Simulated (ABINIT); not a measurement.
# SiO2 (P3_121) in ABINIT: equation of state

Aim: energy against volume of SiO2 in PBE, for its equilibrium volume and stiffness.

Everything below comes from runs of ABINIT 10.8.3 (patched build). Logs are shortened: lines on timing, memory, paths and dates and some standing lists are left out, and cuts for length are marked. The log counts tension as positive stress, the text compression.

## 1. Starting point

It takes space group P3_121 (No. 152, trigonal). Conventional cell: a = 4.915 Å, b = 4.915 Å, c = 5.431 Å, α = 90.00°, β = 90.00°, γ = 120.00°. Around Si (site symmetry 2) lie 4 O at 1.61 to 1.62 Å. O (site symmetry 1) is surrounded by 2 Si at 1.61 to 1.62 Å.

The cell comes from a database or a generator and needn't be the stable form of this composition.

## 2. Equation of state, PBE

Contents of run.abi:

```
# Datasets: one volume each
ndtset 7
getwfk -1
scalecart1 3*0.9795861087
scalecart2 3*0.9864848297
scalecart3 3*0.9932883884
scalecart4 3*1.0000000000
scalecart5 3*1.0066227096
scalecart6 3*1.0131594038
scalecart7 3*1.0196128224

# Pseudopotentials
pp_dirpath "./"
pseudos "Si.GGA_PBE-JTH.xml, O.GGA_PBE-JTH.xml"

# Structure
acell 4.9149661767 4.9149661768 5.43130114 Angstrom
rprim
     1.0000000000     0.0000000000     0.0000000000
    -0.5000000000     0.8660254038     0.0000000000
     0.0000000000     0.0000000000     1.0000000000
ntypat 2
znucl 14 8
natom 9
typat 1 1 1 2 2 2 2 2 2
xred
     0.4689114100     0.0000000000     0.3333333333
     0.0000000000     0.4689114100     0.6666666667
     0.5310885900     0.5310885900     0.0000000000
     0.8558288200     0.5866057100     0.8817756867
     0.7307768900     0.1441711800     0.5484423533
     0.4133942900     0.2692231100     0.2151090200
     0.1441711800     0.7307768900     0.4515576467
     0.5866057100     0.8558288200     0.1182243133
     0.2692231100     0.4133942900     0.7848909800

# Plane-wave basis
ecut 23.0
pawecutdg 45.0
pawxcdev 0
pawovlp 30

# k points
kptopt 1
ngkpt 6 6 5
nshiftk 1
shiftk 0.0 0.0 0.0

# Exchange and correlation
ixc 11

# Bands and occupations
nband 30
occopt 3
tsmear 0.05 eV

# SCF cycle
nstep 100
tolvrs 1.0e-9

# Output
iomode 3
prtwf 1
prtden 0
prteig 0
prtebands 0
prtvol 2
```

Potentials or basis: JTH PAW PBE v2.0.

On the command line:

```bash
$ abinit run.abi > log 2>&1
```

run.abo:

```text
.Version 10.8.3 of ABINIT
 DATASET    1 : space group P3_1 2 1 (#152); Bravais hP (primitive hexag.)
================================================================================
 Values of the parameters that define the memory need for DATASET  1.
     intxc =       0    ionmov =       0      iscf =      17    lmnmax =       8
     lnmax =       4     mgfft =      45  mpssoang =       2    mqgrid =    3037
     natom =       9  nloc_mem =       2    nspden =       1   nspinor =       1
    nsppol =       1      nsym =       6    n1xccc =       1    ntypat =       2
    occopt =       3   xclevel =       2
       mpw =        3811          nfft =       72000          nkpt =          27
 PAW method is used; the additional fine FFT grid is defined by:
   mgfftf=        64    nfftf =    230400
================================================================================
================================================================================
[... 71 lines left out ...]
 DATASET    7 : space group P3_1 2 1 (#152); Bravais hP (primitive hexag.)
================================================================================
 Values of the parameters that define the memory need for DATASET  7.
     intxc =       0    ionmov =       0      iscf =      17    lmnmax =       8
     lnmax =       4     mgfft =      48  mpssoang =       2    mqgrid =    3161
     natom =       9  nloc_mem =       2    nspden =       1   nspinor =       1
    nsppol =       1      nsym =       6    n1xccc =       1    ntypat =       2
    occopt =       3   xclevel =       2
       mpw =        4311          nfft =       97200          nkpt =          27
 PAW method is used; the additional fine FFT grid is defined by:
   mgfftf=        64    nfftf =    230400
================================================================================
================================================================================

--------------------------------------------------------------------------------
------------- Echo of variables that govern the present computation ------------
--------------------------------------------------------------------------------
 -outvars: echo values of preprocessed input variables --------
            acell      9.2879399921E+00  9.2879399923E+00  1.0263671662E+01 Bohr
              amu      2.80855000E+01  1.59994000E+01
             ecut      2.30000000E+01 Hartree
           getwfk          -1
              ixc          11
           jdtset        1    2    3    4    5    6    7
         kptrlatt        6    0    0      0    6    0      0    0    5
          kptrlen1     5.02707509E+01
          kptrlen2     5.06247820E+01
          kptrlen3     5.09739294E+01
          kptrlen4     5.13183583E+01
          kptrlen5     5.16582249E+01
          kptrlen6     5.19936773E+01
          kptrlen7     5.23248562E+01
            natom           9
            nband          30
           ndtset           7
            ngfft1         40      40      45
            ngfft2         40      40      45
            ngfft3         40      40      48
            ngfft4         45      45      48
            ngfft5         45      45      48
            ngfft6         45      45      48
            ngfft7         45      45      48
          ngfftdg          60      60      64
             nkpt          27
            nstep         100
             nsym           6
           ntypat           2
           occopt           3
        pawecutdg      4.50000000E+01 Hartree
          pawovlp      3.0000000000E+01
         pawxcdev           0
           prtden           0
        prtebands           0
           prteig           0
           prtvol           2
            rprim1     9.7958610870E-01  0.0000000000E+00  0.0000000000E+00
                      -4.8979305435E-01  8.4834645534E-01  0.0000000000E+00
                       0.0000000000E+00  0.0000000000E+00  9.7958610870E-01
            rprim2     9.8648482970E-01  0.0000000000E+00  0.0000000000E+00
                      -4.9324241485E-01  8.5432092298E-01  0.0000000000E+00
                       0.0000000000E+00  0.0000000000E+00  9.8648482970E-01
            rprim3     9.9328838840E-01  0.0000000000E+00  0.0000000000E+00
[... 17 lines left out ...]
            typat      1  1  1  2  2  2  2  2  2
           useylm           1
           xangst1     2.2576361571E+00  0.0000000000E+00  1.7734757163E+00
                      -1.1288180786E+00  1.9551702646E+00  3.5469514326E+00
                       1.2784982171E+00  2.2144238696E+00 -4.9223839346E-17
                       2.7083558446E+00  2.4459077275E+00  4.6914233026E+00
                       3.1713566007E+00  6.0113530645E-01  2.9179475863E+00
                       1.3422364418E+00  1.1225511003E+00  1.1444718700E+00
                      -1.0650798539E+00  3.0470430340E+00  2.4024795626E+00
                       7.6404030491E-01  3.5684588278E+00  6.2900384632E-01
                       3.0103954888E-01  1.7236864067E+00  4.1759552789E+00
           xangst2     2.2735355271E+00  7.7696339003E-17  1.7859653934E+00
                      -1.1367677636E+00  1.9689395229E+00  3.5719307868E+00
                       1.2875020223E+00  2.2300189177E+00  9.9140995046E-17
                       2.7274294014E+00  2.4631329973E+00  4.7244625833E+00
                       3.1936908336E+00  6.0536879315E-01  2.9384971900E+00
                       1.3516891226E+00  1.1304566501E+00  1.1525317966E+00
                      -1.0725806634E+00  3.0685017905E+00  2.4193989902E+00
                       7.6942104771E-01  3.5935896474E+00  6.3343359681E-01
[... 94 lines left out ...]
                       5.2934614413E+00  4.7805085401E+00  9.1693521023E+00
                       6.1983929903E+00  1.1749145047E+00  5.7031069484E+00
                       2.6233911856E+00  2.1940178123E+00  2.2368617944E+00
                      -2.0816906869E+00  5.9554230448E+00  4.6956285134E+00
                       1.4933111178E+00  6.9745263524E+00  1.2293833595E+00
                       5.8837956892E-01  3.3689323170E+00  8.1618736674E+00
            xcart7     4.4406392144E+00  0.0000000000E+00  3.4883237438E+00
                      -2.2203196072E+00  3.8457063689E+00  6.9766474876E+00
                       2.5147317475E+00  4.3556431544E+00  1.9364086689E-16
                       5.3271786653E+00  4.8109584601E+00  9.2277571935E+00
                       6.2378742649E+00  1.1823982384E+00  5.7394334497E+00
                       2.6401011341E+00  2.2079928249E+00  2.2511097059E+00
                      -2.0949502208E+00  5.9933566984E+00  4.7255377817E+00
                       1.5028229100E+00  7.0189512849E+00  1.2372140379E+00
                       5.9212731053E-01  3.3903910632E+00  8.2138615255E+00
             xred      4.6891141000E-01  0.0000000000E+00  3.3333333333E-01
                       1.2306381465E-17  4.6891141000E-01  6.6666666667E-01
                       5.3108859000E-01  5.3108859000E-01 -9.2518585385E-18
                       8.5582882000E-01  5.8660571000E-01  8.8177568667E-01
                       7.3077689000E-01  1.4417118000E-01  5.4844235333E-01
                       4.1339429000E-01  2.6922311000E-01  2.1510902000E-01
                       1.4417118000E-01  7.3077689000E-01  4.5155764667E-01
                       5.8660571000E-01  8.5582882000E-01  1.1822431333E-01
                       2.6922311000E-01  4.1339429000E-01  7.8489098000E-01
            znucl       14.00000    8.00000

================================================================================

 chkinp: Checking input parameters for consistency, jdtset=   1.

 chkinp: Checking input parameters for consistency, jdtset=   2.
[... 52 lines left out ...]
- pspini: atom type   2  psp file is ./O.GGA_PBE-JTH.xml
 Pseudopotential format is: paw10
 basis_size (lnmax)=  4 (lmn_size=  8), orbitals=   0   0   1   1
 Spheres core radius: rc_sph= 1.41465230
 Shapefunction is SIN type: shapef(r)=[sin(pi*r/rshp)/(pi*r/rshp)]**2
 Radius for shape functions =  1.20231231
 Compensation charge density is not taken into account in XC energy/potential

   2.00391564E+03                                ecore*ucvol(ha*bohr**3)
--------------------------------------------------------------------------------

================================================================================

--- !BeginCycle
iteration_state: {dtset: 1, }
solver: {iscf: 17, nstep: 100, nline: 4, wfoptalg: 10, }
tolerances: {tolvrs: 1.00E-09, }
...
[... 4584 lines left out ...]
-Cartesian components of stress tensor (GPa)         [Pressure= -6.7027E+00 GPa]
- sigma(1 1)=  6.56014004E+00  sigma(3 2)=  0.00000000E+00
- sigma(2 2)=  6.56014003E+00  sigma(3 1)=  0.00000000E+00
- sigma(3 3)=  6.98779745E+00  sigma(2 1)=  1.12539107E-09

== END DATASET(S) ==============================================================
================================================================================

 -outvars: echo values of variables after computation  --------
            acell      9.2879399921E+00  9.2879399923E+00  1.0263671662E+01 Bohr
           etotal1    -1.0930495966E+02
           etotal2    -1.0931279044E+02
           etotal3    -1.0931809277E+02
           etotal4    -1.0932111029E+02
           etotal5    -1.0932206440E+02
           etotal6    -1.0932114569E+02
           etotal7    -1.0931854191E+02
            fcart1    -5.5300554753E-04 -6.4960249670E-15 -3.8547331481E-19
                       2.7650277377E-04 -4.7891685257E-04 -3.8549410577E-19
                       2.7650277377E-04  4.7891685258E-04 -3.8549410577E-19
                       7.9531576651E-03  1.2666627280E-02  8.4957083427E-03
                       6.9930421722E-03 -1.3220950218E-02  8.4957083427E-03
                      -1.4946199837E-02  5.5432293808E-04  8.4957083427E-03
                      -1.4946199837E-02 -5.5432293843E-04 -8.4957083427E-03
                       6.9930421722E-03  1.3220950218E-02 -8.4957083427E-03
                       7.9531576651E-03 -1.2666627279E-02 -8.4957083427E-03
            fcart2    -3.2051143241E-04 -3.7647993623E-15  9.6436971129E-20
[... 136 lines left out ...]
                       2.8011791597E+00  2.5297361742E+00  4.8522121680E+00
                       3.2800483125E+00  6.2173798023E-01  3.0179542264E+00
                       1.3882388297E+00  1.1610242258E+00  1.1836962847E+00
                      -1.1015832709E+00  3.1514741545E+00  2.4848195985E+00
                       7.9022621180E-01  3.6907604001E+00  6.5056165687E-01
                       3.1135705902E-01  1.7827622060E+00  4.3190775401E+00
           xangst7     2.3498850725E+00  0.0000000000E+00  1.8459414282E+00
                      -1.1749425363E+00  2.0350601688E+00  3.6918828564E+00
                       1.3307387314E+00  2.3049070946E+00  1.0247033379E-16
                       2.8190215462E+00  2.5458495779E+00  4.8831188112E+00
                       3.3009409032E+00  6.2569820153E-01  3.0371773830E+00
                       1.3970813537E+00  1.1684194840E+00  1.1912359548E+00
                      -1.1085999140E+00  3.1715477795E+00  2.5006469016E+00
                       7.9525963547E-01  3.7142690619E+00  6.5470547341E-01
                       3.1334027847E-01  1.7941176855E+00  4.3465883299E+00
             xred      4.6891141000E-01  0.0000000000E+00  3.3333333333E-01
                       1.2306381465E-17  4.6891141000E-01  6.6666666667E-01
                       5.3108859000E-01  5.3108859000E-01 -9.2518585385E-18
                       8.5582882000E-01  5.8660571000E-01  8.8177568667E-01
                       7.3077689000E-01  1.4417118000E-01  5.4844235333E-01
                       4.1339429000E-01  2.6922311000E-01  2.1510902000E-01
                       1.4417118000E-01  7.3077689000E-01  4.5155764667E-01
                       5.8660571000E-01  8.5582882000E-01  1.1822431333E-01
                       2.6922311000E-01  4.1339429000E-01  7.8489098000E-01
 Calculation completed.
```

It took 17 min on 1 thread of Arm Neoverse V2, shared host; peak memory 0.25 GiB.

What came out:

| Property | Result |
| --- | --- |
| Equilibrium volume | 12.88 Å³/atom |
| Bulk modulus at fixed shape and positions | 183 GPa |
| Pressure derivative of the bulk modulus | 4.1 |

Energy against volume, from the lowest point:
| volume (Å³/atom) | energy (meV/atom) |
| --- | --- |
| 11.868 | 51.72 |
| 12.120 | 28.04 |
| 12.373 | 12.01 |
| 12.625 | 2.88 |
| 12.878 | 0.00 |
| 13.130 | 2.78 |
| 13.383 | 10.65 |

Caveat: pressures at fixed basis lie under the slope of the energies; the cell was scaled at fixed shape and fractional positions, which overstates the stiffness of a crystal with free parameters, most of all of layers and chains; the atomic spheres overlap.
